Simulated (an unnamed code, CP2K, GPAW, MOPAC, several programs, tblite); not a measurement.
Many methods on one cell: Rb2TiCl6 (Fm-3m)

A 9-atom cell of Rb2TiCl6 started from a crystallographic database, relaxed with r2SCAN in the unnamed code, was computed with several methods. It is cubic, Fm-3m (No. 225); conventional cell a = 10.008 Å, 27.85 Å³ an atom. Rb is surrounded by 12 Cl at 3.54 Å; Ti is surrounded by 6 Cl at 2.35 Å; Cl is surrounded by 1 Ti at 2.35 Å and 4 Rb at 3.54 Å. No spin polarisation and no zero-point or thermal motion.

```
CELL_PARAMETERS angstrom
0.00000 5.00418 5.00418
5.00418 0.00000 5.00418
5.00418 5.00418 0.00000
ATOMIC_POSITIONS crystal
Rb 0.25000 0.25000 0.25000
Rb 0.75000 0.75000 0.75000
Ti 0.00000 0.00000 0.00000
Cl 0.76510 0.23490 0.23490
Cl 0.23490 0.76510 0.23490
Cl 0.23490 0.76510 0.76510
Cl 0.76510 0.23490 0.76510
Cl 0.23490 0.23490 0.76510
Cl 0.76510 0.76510 0.23490
```

Gaps and times are for a single point on this cell; volume and bulk modulus come from each method's own relaxation or energy curve at fixed shape, which is too stiff where a cell has free coordinates or axes. Times are rough, from shared hosts (Arm Neoverse V1), and each method has its own mesh and cell size. A dagger marks a closed or tiny gap in a crystal that DFT finds insulating: a failure of the method or a wrong SCF state. A double dagger marks a value from a curve with shape and coordinates held. GFN1-xTB (tblite): levels, charges or heat of formation failed a check of plausibility, so no values are given. PM6 (MOPAC), PM7 (MOPAC), GFN1-xTB (tblite), GFN2-xTB (tblite) treat a cluster of cells at its zone centre, which samples few k points: where these miss a band edge, the gap comes out too large for that reason alone. Gaps from k meshes are read at a limited set of points (mesh, symmetry points, PBE's band edges), so each method's own least gap may be somewhat smaller. xTB and the PM methods were fitted mostly to molecules, and can miss a solid's gap by electronvolts. Minimal bases can be far off for gaps. GLLB-SC's gap includes the derivative discontinuity. d marks a direct gap, i an indirect one (no mark: not told apart), a dash a value that wasn't computed or didn't pass its checks.

| method | kind | gap (eV) | own volume (Å³/atom) | bulk modulus (GPa) | atoms computed | processor time |
| --- | --- | --- | --- | --- | --- | --- |
| GFN1-xTB (tblite) | tight binding | – | – | – | 36 | – |
| light PBE (260 eV, its own mesh) | light plane-wave | 2.12 i | – | – | 9 | 2.8 s |
| GFN2-xTB (tblite) | tight binding | 1.16 | – | – | 36 | – |
| PM7 (MOPAC) | semi-empirical | 4.33 | 28.02‡ | 55‡ | 36 | – |
| PM6 (MOPAC) | semi-empirical | 0.16† | – | – | 36 | – |
| PBE | semilocal | 2.15 i | 29.95 | 32‡ | 9 | 8.5 s |
| r2SCAN | semilocal | 2.45 i | 27.85 | 39‡ | 9 | 23 s |
| PBE/SZV (CP2K) | small basis | 1.87 i | 30.05‡ | 34‡ | 9 | – |
| PBE/DZVP (CP2K) | small basis | 2.11 i | 28.59‡ | 35‡ | 9 | – |
| GLLB-SC (GPAW) | model potential | 3.84 | – | – | 9 | – |

Against r2SCAN (2.45 eV) and with closed or daggered gaps left aside, the nearest gap at the points sampled is that of PBE (-0.30 eV) and the farthest that of PM7 (MOPAC) (+1.87 eV). r2SCAN is only a yardstick of convenience: semilocal gaps usually lie below measured ones, which GLLB-SC and hybrids aim to mend.

Volumes against r2SCAN's: PBE +7.5 %.

The runs are scalar-relativistic, without spin-orbit coupling.
